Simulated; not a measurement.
Set up this calculation, as the native input.

| Item | Value |
| --- | --- |
| Task | relaxation of cell and atoms |
| Functional | RPBE |
| Potentials or basis | built-in PAW |
| Cutoff | 420 eV (not typed: the program's choice for these potentials) |
| k mesh | 10 × 10 × 10 |
| Occupations | fermi-dirac, width 0.05 eV |
| Spin | no spin polarisation |

BaO2:

```
CELL_PARAMETERS angstrom
-1.90080 1.90080 3.38930
1.90080 -1.90080 3.38930
1.90080 1.90080 -3.38930
ATOMIC_POSITIONS crystal
Ba 0.00000 0.00000 0.00000
O 0.60930 0.60930 0.00000
O 0.39070 0.39070 0.00000
```

One way to write it, as run:

input.yaml

```yaml
crystal:
  lattice:
    - [-1.9008, 1.9008, 3.3893]
    - [1.9008, -1.9008, 3.3893]
    - [1.9008, 1.9008, -3.3893]
  atoms:
    - { symbol: Ba, position: [0.0, 0.0, 0.0] }
    - { symbol: O, position: [0.6093, 0.6093, 0.0] }
    - { symbol: O, position: [0.3907, 0.3907, 0.0] }
hamiltonian:
  xc: rpbe
  pseudopotentials: { kind: paw }
kpoints:
  mp_grid: { grid: [10, 10, 10] }
scf:
  occupations: { method: fermi_dirac, width: 0.05 }
output:
  forces: true
  stress: true
  eigenvalues: true
  write_density: true
  write_potential: true
  elf: true
  volumetric_format: npy
relax:
  f_tol: 0.01
  max_steps: 40
  cell: { stress_tol: 0.05 }
```

Potentials or basis: built-in PAW.

The run is started by

```console
$ dft run input.yaml --threads 2 --pin off --max-ram 5632MiB --backend cpu --events-out ev --progress --plain --runs-dir out
```

It gave:

| Item | Value |
| --- | --- |
| Relaxed volume | 17.86 Å³/atom |
| Relaxed cell | a = 4.498 Å, b = 4.498 Å, c = 4.498 Å, α = 128.94°, β = 128.94°, γ = 75.11° |
| Space group after relaxing (to 0.05 Å) | I4/mmm (No. 139) |
| Energy gained by relaxing | 27.7 meV/atom |
| Ionic steps | 9 |
| Pressure after relaxing | 0.0 GPa |
| Largest force after relaxing | 0.008 eV/Å |
| Band gap on the k mesh | 2.53 eV, direct |

Caveat: the plane-wave basis is chosen anew once the cell has moved, so the energies of steps on either side of that aren't comparable; the pressure holds a Pulay correction of +0.4 GPa for the finite cutoff; spin-orbit coupling is left out, which moves the levels of the heavy elements; the PAW data sets come from PBE, with cores solved anew for the run's functional, which leaves a small shift of forces and pressure.

It took 22 s on 2 threads of Arm Neoverse V2, on a shared host, peak memory 0.4 GiB.
